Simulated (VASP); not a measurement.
# CsBr: convergence, density of states

CsBr, Pm-3m (no. 221), 2 atoms in the cell. PBE; PAW potentials Cs_sv, Br (PBE set). VASP 6.6.1.

Wanted: density of states by 0.5 eV bins within 8 %; centre of the states within 12 eV below the valence top within 0.03 eV.

What the run is for: density of states; Accuracy asked: standard; k mesh of the density: 5 × 5 × 5.

POSCAR:
```
CsBr
1.0
    4.3256222200      0.0000000000      0.0000000000
    0.0000000000      4.3256222200      0.0000000000
    0.0000000000      0.0000000000      4.3256222200
Cs Br
1 1
Direct
    0.0000000000      0.0000000000      0.0000000000
    0.5000000000      0.5000000000      0.5000000000
```

The series start from Plane-wave cutoff (eV): 250; k-point mesh: 9 × 9 × 9; Energy points (NEDOS): 2001; Occupations for the DOS: ISMEAR=-5; Electronic threshold (eV): 1e-6; Precision mode (PREC): Accurate. Each series keeps the choices made before it, and each single choice may use up half of a tolerance.

## Plane-wave cutoff (eV)

| Plane-wave cutoff (eV) | Density of states by 0.5 eV bins, largest deviation against the largest value | Centre of the states within 12 eV below the valence top (eV) | Time (s) |
|---|---|---|---|
| 180 | 0.84 % | -3.567 | 6.7 |
| 220 | 1.5 % | -3.551 | 7.0 |
| 250 | 0.2 % | -3.571 | 8.7 |
| 290 | 0.14 % | -3.573 | 8.1 |
| 350 | 0.13 % | -3.571 | 16 |
| 440 (reference) | 0 % | -3.572 | 16 |

## k-point mesh

| k-point mesh | Density of states by 0.5 eV bins, largest deviation against the largest value | Centre of the states within 12 eV below the valence top (eV) | Time (s) |
|---|---|---|---|
| 4 × 4 × 4 | 25 % | -3.294 | 7.6 |
| 5 × 5 × 5 | 4.6 % | -3.538 | 6.5 |
| 6 × 6 × 6 | 2.8 % | -3.562 | 6.7 |
| 7 × 7 × 7 | 7.8 % | -3.624 | 8.2 |
| 9 × 9 × 9 | 1.4 % | -3.571 | 8.7 |
| 10 × 10 × 10 | 1.7 % | -3.561 | 9.7 |
| 13 × 13 × 13 | 2 % | -3.582 | 11 |
| 15 × 15 × 15 (reference) | 0 % | -3.563 | 13 |

## Energy points (NEDOS)

| Energy points (NEDOS) | Density of states by 0.5 eV bins, largest deviation against the largest value | Centre of the states within 12 eV below the valence top (eV) | Time (s) |
|---|---|---|---|
| 301 | 19 % | -3.750 | 14 |
| 501 | 11 % | -3.615 | 16 |
| 1001 | 3 % | -3.585 | 14 |
| 2001 | 0.68 % | -3.563 | 13 |
| 4001 (reference) | 0 % | -3.557 | 14 |

## Occupations for the DOS

| Occupations for the DOS | Density of states by 0.5 eV bins, largest deviation against the largest value | Centre of the states within 12 eV below the valence top (eV) | Time (s) |
|---|---|---|---|
| ISMEAR=-5 | 0 % | -3.563 | 13 |
| ISMEAR=-4 | 0 % | -3.563 | 15 |
| ISMEAR=0 SIGMA=0.05 | 1.9 % | – | 13 |
| ISMEAR=0 SIGMA=0.1 | 2.9 % | – | 16 |
| ISMEAR=-15 SIGMA=0.025 | 0 % | -3.563 | 20 |

## Electronic threshold (eV)

| Electronic threshold (eV) | Density of states by 0.5 eV bins, largest deviation against the largest value | Centre of the states within 12 eV below the valence top (eV) | Time (s) |
|---|---|---|---|
| 0.001 | 1.1 % | -3.568 | 15 |
| 0.0001 | 0.74 % | -3.571 | 18 |
| 1e-5 | 0.74 % | -3.571 | 15 |
| 1e-6 (reference) | 0 % | -3.563 | 13 |

## Precision mode (PREC)

| Precision mode (PREC) | Density of states by 0.5 eV bins, largest deviation against the largest value | Centre of the states within 12 eV below the valence top (eV) | Time (s) |
|---|---|---|---|
| Normal | 0.0026 % | -3.568 | 14 |
| Accurate (reference) | 0 % | -3.568 | 15 |

## Question

The rows run from the loosest to the tightest. For each series: choose the loosest value from which every tighter one stays within half of the tolerance; for a choice without an order, such as the algorithm, keep the first row unless others stay within half of the tolerance and are at least 30 % faster, and then take the fastest.

## Answer

- Plane-wave cutoff (eV): 250
- k-point mesh: 15 × 15 × 15, the tightest run, since the next looser one already misses (convergence isn't shown beyond it)
- Energy points (NEDOS): 2001
- Occupations for the DOS: ISMEAR=-5
- Electronic threshold (eV): 0.001
- Precision mode (PREC): Normal

## All choices together

| Input | Density of states by 0.5 eV bins, largest deviation against the largest value | Centre of the states within 12 eV below the valence top (eV) | Time (s) |
|---|---|---|---|
| defaults for smearing, thresholds and mesh (naive) | 22 % | -3.869 | 5.0 |
| chosen settings | 1.4 % | -3.568 | 14 |
| reference settings throughout | 0 % | -3.562 | 38 |

The chosen settings stay within the tolerance of the reference run, but the reference itself isn't shown to be converged in: k-point mesh.

## The input

INCAR.step1:
```
SYSTEM = CsBr
ALGO     = Normal         ! electronic algorithm
EDIFF    = 0.001          ! SCF threshold, eV
EFERMI   = MIDGAP       
ENCUT    = 250            ! plane-wave cutoff, eV
GGA      = PE             ! functional
GGA_COMPAT= .FALSE.      
ISMEAR   = 0              ! smearing method
LASPH    = .TRUE.         ! aspherical terms in the spheres
LCHARG   = .TRUE.         ! write CHGCAR
LREAL    = .FALSE.        ! projectors in reciprocal space
LWAVE    = .FALSE.        ! write WAVECAR
NBANDS   = 24             ! bands
NELM     = 120            ! most SCF steps
PREC     = Normal         ! precision mode
SIGMA    = 0.03           ! smearing width, eV
```

INCAR.step2, as INCAR.step1 but for:
```
- ISMEAR = 0
- LCHARG = .TRUE.
- SIGMA = 0.03
+ EMAX = 9.7643
+ EMIN = -15.2357
+ ICHARG = 11
+ ISMEAR = -5
+ LCHARG = .FALSE.
+ LORBIT = 11
+ NEDOS = 2001
```

KPOINTS.step1:
```
k-points
0
Gamma
  5 5 5
```

KPOINTS.step2:
```
Automatic mesh
0
Gamma
  15 15 15
  0 0 0
```

Commands (each step's output is kept before the next begins):
```
cat potpaw_PBE.64/Cs_sv/POTCAR potpaw_PBE.64/Br/POTCAR > POTCAR
cp INCAR.step1 INCAR
cp KPOINTS.step1 KPOINTS
mpirun -np 1 vasp_std > vasp.out
cp INCAR.step2 INCAR
cp KPOINTS.step2 KPOINTS
mpirun -np 1 vasp_std > vasp.out
```

The chosen input took VASP 6.6.1 14 s on 1 core (Intel Xeon 6975P-C (Granite Rapids)), a shared host.

## An input that fails: broad smearing on a coarse energy grid

It runs to its end, but against the starting run it is off by 35 % in the density of states by 0.5 ev bins, 0.644 eV in the centre of the states within 12 ev below the valence top.

Changed tags against the starting input:
```
(step 2)
- ISMEAR = -5
- NELM = 120
- NEDOS = 2001
+ ISMEAR = 0
+ NELM = 90
+ NEDOS = 301
+ SIGMA = 0.5
```
